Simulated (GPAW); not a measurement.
A run of GPAW 26.7.0 is set up as follows.

Contents of run.py:

```python
from ase.dft.bandgap import bandgap
from ase.io import read, write
from ase.units import GPa
from gpaw import GPAW, PW, setup_paths

setup_paths.insert(0, '.')

atoms = read('HfS2.cif')

calc = GPAW(mode=PW(600),
            xc='PBE',
            kpts={'size': (6, 6, 3), 'gamma': True},
            occupations={'name': 'fermi-dirac', 'width': 0.05},
            setups={'Hf': 'jth', 'S': 'jth'},
            nbands=-12,
            convergence={'density': 1e-05, 'energy': 1e-05},
            maxiter=150,
            txt='gpaw.txt')
atoms.calc = calc
energy = atoms.get_potential_energy()
forces = atoms.get_forces()
stress = atoms.get_stress()
calc.write('gs.gpw')
write('result.traj', atoms)
print(f'Energy: {energy:.6f} eV')
print('Forces (eV/A):')
print(forces.round(4))
print('Stress (GPa):', (stress / GPa).round(3))
print('Fermi level:', round(calc.get_fermi_level(), 4), 'eV')
print(f'Gap: {bandgap(calc)[0]:.4f} eV, direct: {bandgap(calc, direct=True)[0]:.4f} eV')

path = atoms.cell.bandpath('GMKGALHA,LM,KH', npoints=100, eps=1e-4)
bs_calc = calc.fixed_density(kpts=path, symmetry='off', nbands=-24,
                             convergence={'bands': 'CBM+6.0', 'eigenstates': 1e-6}, txt='bands.txt')
bs = bs_calc.band_structure()
bs.write('bs.json')
print(f'Gap on the path: {bandgap(bs_calc)[0]:.4f} eV')
```

Contents of HfS2.cif:

```cif
data_HfS2
_cell_length_a 3.63966418
_cell_length_b 3.63966418
_cell_length_c 6.05556247
_cell_angle_alpha 90.00000000
_cell_angle_beta 90.00000000
_cell_angle_gamma 120.00000000
_space_group_name_H-M_alt 'P1'
_space_group_name_Hall 'P 1'
_space_group_IT_number 1
loop_
_space_group_symop_operation_xyz
'x,y,z'
loop_
_atom_site_label
_atom_site_type_symbol
_atom_site_symmetry_multiplicity
_atom_site_Wyckoff_symbol
_atom_site_fract_x
_atom_site_fract_y
_atom_site_fract_z
_atom_site_occupancy
Hf1 Hf 1 a 0.0000000000 0.0000000000 0.0000000000 1
S1 S 1 a 0.3333333333 0.6666666667 0.2360479500 1
S2 S 1 a 0.6666666667 0.3333333333 0.7639520500 1
```

Potentials or basis: JTH PAW 2.0, PBE, pw.

Command:

```console
$ OMP_NUM_THREADS=1 python run.py
```

Problem. Predict the band gap on the k mesh.

Solution. 1.28 eV, indirect (least direct gap 1.98 eV).

Problem. What does it give for the pressure?

Solution. 2.2 GPa.

Problem. Predict the band gap along the path.

Solution. 1.19 eV, indirect (least direct gap 1.98 eV).

Problem. Estimate the largest force.

Solution. 0.131 eV/Å.

Levels at the corners of the path, in eV from the valence-band top:
```tsv
point	band 9	band 10	band 11	band 12	band 13	band 14	band 15	band 16
Γ	-2.74	-0.06	-0.04	-0.04	2.03	2.03	2.71	5.54
M	-2.43	-2.37	-1.74	-1.23	1.33	4.07	4.07	6.38
K	-3.43	-2.02	-2.02	-1.61	2.63	3.75	3.75	5.74
Γ	-2.74	-0.06	-0.04	-0.04	2.03	2.03	2.71	5.54
A	-2.72	-1.59	-0.13	-0.13	2.00	2.00	2.96	5.90
L	-2.54	-2.26	-1.06	-0.90	1.19	4.05	4.11	5.87
H	-3.58	-2.01	-1.75	-1.75	2.79	3.46	3.46	6.24
A	-2.72	-1.59	-0.13	-0.13	2.00	2.00	2.96	5.90
L	-2.54	-2.26	-1.06	-0.90	1.19	4.05	4.11	5.87
M	-2.43	-2.37	-1.74	-1.23	1.33	4.07	4.07	6.38
K	-3.43	-2.02	-2.02	-1.61	2.63	3.75	3.75	5.74
H	-3.58	-2.01	-1.75	-1.75	2.79	3.46	3.46	6.24
```

Caveat: the program truncates these outside data sets; spin-orbit coupling is left out, which moves the levels of the heavy elements; the mesh misses the band edges, which the band path finds closer together; this functional lacks dispersion, which binds the layers, so the pressure and a relaxed spacing across them are unreliable.

**What was measured.**

From “Stress-Tuned Optical Transitions in Layered 1T-MX2 (M= Hf, Zr, Sn; X= S, Se) Crystals”, 2022, arxiv:2210.12074, for a bulk crystal of HfS2: band gap 1.96 eV (indirect).

Measured gap of HfS2: 1.96 eV (indirect; quoted in “Stress-Tuned Optical Transitions in Layered 1T-MX2 (M= Hf, Zr, Sn; X= S, Se) Crystals”, 2022, arxiv:2210.12074). This calculation gives 1.19 eV (-0.77 eV). Spin-orbit coupling on Hf is left out. The value is that of PBE, without temperature or zero-point motion. Semilocal functionals fall short of measured gaps as a rule. The cell is a database's relaxed one, not the measured one, which moves gaps too.

Timing: the PBE band structure behind this (3 atoms in its input) needed 61 s on one thread of AMD EPYC 9R14 (Zen 4). The host was shared with other jobs, which can slow a run.
